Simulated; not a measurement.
The cell is KAlO2 (started from an entry of an open crystallographic database); cell and atoms were relaxed with r2SCAN. It is cubic, Fd-3m (No. 227); conventional cell a = 7.979 Å, 15.88 Å³ an atom. K is surrounded by 12 O at 3.31 Å and 4 Al at 3.46 Å and 4 K at 3.46 Å; Al is surrounded by 4 O at 1.73 Å and 4 K at 3.46 Å; O is surrounded by 2 Al at 1.73 Å and 6 K at 3.31 Å.

```xyz
8
Lattice="0.0000 3.9897 3.9897 3.9897 0.0000 3.9897 3.9897 3.9897 0.0000" Properties=species:S:1:pos:R:3 pbc="T T T"
K     0.0000    0.0000    0.0000
K     1.9949    1.9949    1.9949
Al    5.9846    5.9846    5.9846
Al    3.9897    3.9897    3.9897
O     4.9871    4.9871    4.9871
O     4.9871    2.9923    2.9923
O     2.9923    2.9923    4.9871
O     2.9923    4.9871    2.9923
```

The questions ask for values computed with a plane-wave code on this geometry. The values are computed, spin-unpolarised, and not measurements.

Given (6×6×6 mesh): PBE gives an indirect gap of 3.06 eV, from L to Γ; the least direct gap is 3.07 eV at Γ. Least and direct gap differ so little that the kind isn't settled.

Task: What does r2SCAN give for the gap (6×6×6 mesh)?

Result: The r2SCAN gap is indirect, 3.72 eV (L to Γ), below the direct gap of 3.73 eV at Γ. Least and direct gap differ so little that the kind isn't settled. The gap differs by +0.66 eV from PBE's.

Task: What does HSE06 give for the gap (4×4×4 mesh)?

Result: HSE06 gives an indirect gap of 4.56 eV, from L to Γ; the least direct gap is 4.57 eV at Γ. Least and direct gap differ so little that the kind isn't settled. The gap differs by +1.50 eV from PBE's.

Task: What are ε∞ and the Born charges with r2SCAN?

Result: The clamped-ion dielectric constant comes out as 2.49 in all directions. Born charges, averaged over directions: K +1.21, Al +2.42, O -1.82 e.

The meshes of the hybrids are coarse, so their gaps aren't converged to the digits shown.

Cost: 6 timed runs behind this (inputs of 8 atoms) took 3.8 to 24 s of wall time each (median 12 s), on 2 threads of AMD EPYC 7R13 (Zen 3), plus one NVIDIA H100 GPU for one of the runs. Of these: PBE band structure, 3.8 s on 2 threads; r2SCAN single point, 4.7 s on 2 threads; PBE relaxation, 9.9 s on 2 threads; r2SCAN relaxation, 15 s on 2 threads; HSE06 single point, 24 s on one NVIDIA H100 GPU, with 2 threads. Each time covers all that its run computed. The hosts were shared, so the times are rough. The program was a development build.
